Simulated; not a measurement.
**Coordination and ¹⁷O quadrupole coupling in BaBe₂P₂O₈**

Cell: a computed structure from the Materials Project (it need not be an observed phase), atoms as given.

Space group P-3m1 (No. 164); a = 5.1092, c = 7.5002 Å, γ = 120.00°.

| site | Wyckoff | site symmetry | x | y | z |
| --- | --- | --- | --- | --- | --- |
| Ba | 1a | -3m. | 0.0000 | 0.0000 | 0.0000 |
| Be | 2d | 3m. | 0.6667 | 0.3333 | 0.2975 |
| P | 2d | 3m. | 0.3333 | 0.6667 | 0.2920 |
| O6 | 2d | 3m. | 0.6667 | 0.3333 | 0.5076 |
| O8 | 6i | .m. | 0.4958 | 0.9916 | 0.2116 |

One atom of each set is listed.

Level of theory: DFT, r2SCAN, plane waves and PAW, scalar-relativistic, 500 eV cutoff, Γ-centred 5×5×3 k-points, Fermi–Dirac smearing 0.02 eV.

Q(¹⁷O) = -25.58 mb.

(1) Order the O environments from the weakest to the strongest quadrupole coupling.
A. O6: 1 P at 1.50 Å, 1 Be at 1.58 Å, angle 180°
B. O8: 1 P at 1.56 Å, 1 Be at 1.64 Å, angle 134°; also 2 Ba at 3.01 Å

Results:

(1) B (5.77 MHz, η = 0.07), A (6.59 MHz, η = 0.00).

An axis of threefold or higher order runs through O6, so V_zz lies along it and η is zero. Like point charges on the first shell alone (each adding as 1/d³) would give the same order.

The largest force is 0.5 eV/Å, so the atoms aren't at the calculated equilibrium and relaxing them would move these values.

Time and hardware: the run behind this (13 atoms in its input) needed 33 s of wall time on one thread of Arm Neoverse V2. The command was `dft run input.yaml --threads 1 --pin off --max-ram 2560MiB --backend cpu --events-out ev --progress --plain --runs-dir out`. The host was shared, so the time is rough. The program was a development build.
